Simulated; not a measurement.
Starting structure, (001) slab as cut from the bulk (Li₃Pb, I4/mmm (No. 139), (0 0 1) face):

```xyz
14
Lattice="4.6643 0.0000 0.0000 0.0000 4.6643 0.0000 0.0000 0.0000 24.9932" Properties=species:S:1:pos:R:3 pbc="T T T"
Li    0.0000    0.0000    7.5000
Pb    2.3322    2.3322    7.5000
Li    0.0000    2.3322    9.1655
Li    2.3322    0.0000    9.1655
Li    2.3322    2.3322   10.8311
Pb    0.0000    0.0000   10.8311
Li    2.3322    0.0000   12.4966
Li    0.0000    2.3322   12.4966
Li    0.0000    0.0000   14.1621
Pb    2.3322    2.3322   14.1621
Li    0.0000    2.3322   15.8277
Li    2.3322    0.0000   15.8277
Li    2.3322    2.3322   17.4932
Pb    0.0000    0.0000   17.4932
```

Level of theory: DFT PBEsol, scalar-relativistic, plane waves, PAW. Plane waves to 420 eV, a k mesh through Γ of 8×8×1 on the computed 14-atom cell and Gaussian smearing (0.10 eV); no spin polarisation. The cell repeats along c with a dipole correction in the vacuum.

All atoms are free. The cell is fixed. Force threshold 0.02 eV/Å.

Task: Where does it end?

Result: The energy falls by 0.062 eV in 5 steps, to:

```yaml
crystal:
  lattice:
    - [4.66432, 0.00000, 0.00000]
    - [0.00000, 4.66432, 0.00000]
    - [0.00000, 0.00000, 24.99322]
  atoms:
    - { symbol: Li, position: [0.00000, 0.00000, 0.29155] }
    - { symbol: Pb, position: [0.50000, 0.50000, 0.30213] }
    - { symbol: Li, position: [0.00000, 0.50000, 0.36880] }
    - { symbol: Li, position: [0.50000, 0.00000, 0.36880] }
    - { symbol: Li, position: [0.50000, 0.50000, 0.43287] }
    - { symbol: Pb, position: [0.00000, 0.00000, 0.43331] }
    - { symbol: Li, position: [0.50000, 0.00000, 0.50000] }
    - { symbol: Li, position: [0.00000, 0.50000, 0.50000] }
    - { symbol: Li, position: [0.00000, 0.00000, 0.56713] }
    - { symbol: Pb, position: [0.50000, 0.50000, 0.56669] }
    - { symbol: Li, position: [0.00000, 0.50000, 0.63120] }
    - { symbol: Li, position: [0.50000, 0.00000, 0.63120] }
    - { symbol: Li, position: [0.50000, 0.50000, 0.70845] }
    - { symbol: Pb, position: [0.00000, 0.00000, 0.69787] }
```

Spin–orbit coupling is left out, which can shift energies with elements as heavy as these.

Wall time of the runs: PBEsol cell relaxation (4 atoms), 31 s; PBEsol relaxation (14 atoms), 4 min. They ran on one thread (processor not recorded). Launch command: `dft run input.yaml --threads 1 --pin off --max-ram 3072MiB --backend cpu --events-out ev --progress --plain --runs-dir out`. The times give a sense of scale, and aren't a controlled comparison. The program was a development build.
